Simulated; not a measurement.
RbAu: levels and charges under dearer methods

A database entry relaxed whole under r2SCAN at zero pressure (Pm-3m, No. 221):

```yaml
crystal:
  lattice:
    - [4.09800, 0.00000, 0.00000]
    - [0.00000, 4.09800, 0.00000]
    - [0.00000, 0.00000, 4.09800]
  atoms:
    - { symbol: Rb, position: [0.50000, 0.50000, 0.50000] }
    - { symbol: Au, position: [0.00000, 0.00000, 0.00000] }
```

Its volume is 34.41 Å³ an atom, +0.0 % against the entry's 34.41, a measured cell (1993, 293 K).

Single points on this cell with plane-wave PAW DFT (r2SCAN 500 eV, hybrids 420 eV; fermi-dirac occupations of width 0.020 eV; no moments): r2SCAN on a 8×8×8 Γ-centred mesh; r2SCAN with spin-orbit coupling on a 8×8×8 Γ-centred mesh; HSE06 on a 6×6×6 Γ-centred mesh; PBE0 on a 6×6×6 Γ-centred mesh.

How do gap, pressure and charges move from level to level?

The runs give:

| level | gap (eV), or kind | pressure (GPa) | Bader charge of Rb (e) | Bader charge of Au (e) |
| --- | --- | --- | --- | --- |
| r2SCAN | 0.54 | 0.0 | +0.78 | -0.78 |
| r2SCAN with spin-orbit coupling | 0.50 | -0.1 | +0.78 | -0.78 |
| HSE06 | 0.32 | 1.1 | +0.77 | -0.77 |
| PBE0 | 0.87 | 1.0 | +0.77 | -0.77 |

Under r2SCAN the gap is 0.54 eV, over mesh and band path. HSE06 moves it by -0.22 eV and PBE0 by +0.33 eV; PBE0 keeps its exact exchange at long range, which widens the gap over HSE06's by 0.55 eV on their common mesh. Spin-orbit coupling moves the r2SCAN gap by -0.04 eV.

Caveats: the relaxation kept the start's symmetry; HSE06 is read on its mesh and at the zone's corners, PBE0 on its mesh alone; hybrid pressures are good to a few tenths of a GPa; pressure is positive in compression.

Cost: 5 timed runs behind this (inputs of 2 atoms) needed 5.8 s to 2.5 min of wall time each (median 45 s), on 2 threads of Intel Xeon Platinum 8175M (Skylake/Cascade Lake). Launch command: `dft run input.yaml --threads 2 --pin off --max-ram 5632MiB --backend cpu --events-out ev --progress --plain --runs-dir out`. The hosts were shared with other jobs. The program was a development build.
